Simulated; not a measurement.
Crystal: AlCo.

```
Co Al
1.0
     2.81940    0.00000    0.00000
     0.00000    2.81940    0.00000
     0.00000    0.00000    2.81940
Co Al
1 1
Direct
  0.50000 0.50000 0.50000
  0.00000 0.00000 0.00000
```

The cell is a database's computed one.

Base run:

- Program: an electronic-structure code
- Functional: PBE
- Potentials or basis: built-in PAW
- Cutoff: 420 eV (not typed: the program's choice for these potentials)
- k mesh: 8 × 8 × 8
- Occupations: fermi-dirac, width 0.05 eV
- Spin: collinear spin, ferromagnetic start
- Starting moments: [0.5, 0.0] μB
- Fixed moment: 0.5 μB

Its results: pressure 9.0 GPa; site moments Co +0.52; Al -0.01 μB.

**Question.** The run is repeated on the same cell with these changes: fixed moment from 0.5 μB to 4 μB; moments at the start from [0.5, 0.0] to [4.0, 0.0]. What comes out?

**Answer.** Pressure 68.7 GPa; site moments Co +2.85; Al +0.39 μB.

Caveats: the total moment is fixed, so each spin has its own Fermi level; the thresholds are loose for stress; the pressure on the cell as given is tens of GPa (some runs).

Timing: of two timed runs behind this (PBE single point; inputs of 2 atoms), the shorter needed 1.1 s of wall time and the longer 1.4 s, on 2 threads of Arm Neoverse V1. The hosts were shared with other jobs. The program was a development build.
